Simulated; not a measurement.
Computed with DFT PBE, scalar-relativistic, plane waves, PAW.

Cutoff 420 eV; k points 12×12×8 on the computed 4-atom cell (Γ-centred); Gaussian smearing, width 0.10 eV; no spin polarisation.

```yaml
crystal:
  lattice:
    - [3.98000, 0.00000, 0.00000]
    - [-1.99000, 3.44678, 0.00000]
    - [0.00000, 0.00000, 5.63000]
  atoms:
    - { symbol: Sn, position: [0.42755, 0.66667, 0.25000] }
    - { symbol: Sn, position: [0.66667, 0.33333, 0.75000] }
    - { symbol: Ir, position: [0.00000, 0.00000, 0.00000] }
    - { symbol: Ir, position: [0.00000, 0.00000, 0.50000] }
```

Problem. Is this geometry at equilibrium? Which atom feels the largest force?

Solution. It isn't. Atom 1 (Sn) feels (-4.25, -2.07, 0.00) eV/Å, 4.728 eV/Å in size.

Problem. Give all forces and the stress.

Solution.
```tsv
atom	Fx	Fy	Fz
Sn1	-4.248	-2.075	0.000
Sn2	0.545	0.020	0.000
Ir3	1.851	1.027	-1.033
Ir4	1.851	1.027	1.033
```
Stress (GPa, compression positive):
```
11.87 10.30  0.00
10.30  8.67  0.00
 0.00  0.00 11.83
```

Spin–orbit coupling is left out, which can shift energies with elements as heavy as these.

Run time: the PBE single point behind this (4 atoms in its input) took 3.5 min (wall time) on one thread (processor not recorded). Launch command: `dft run input.yaml --threads 1 --pin off --max-ram 1331MiB --backend cpu --events-out ev --progress --plain --runs-dir out`. The program was a development build.
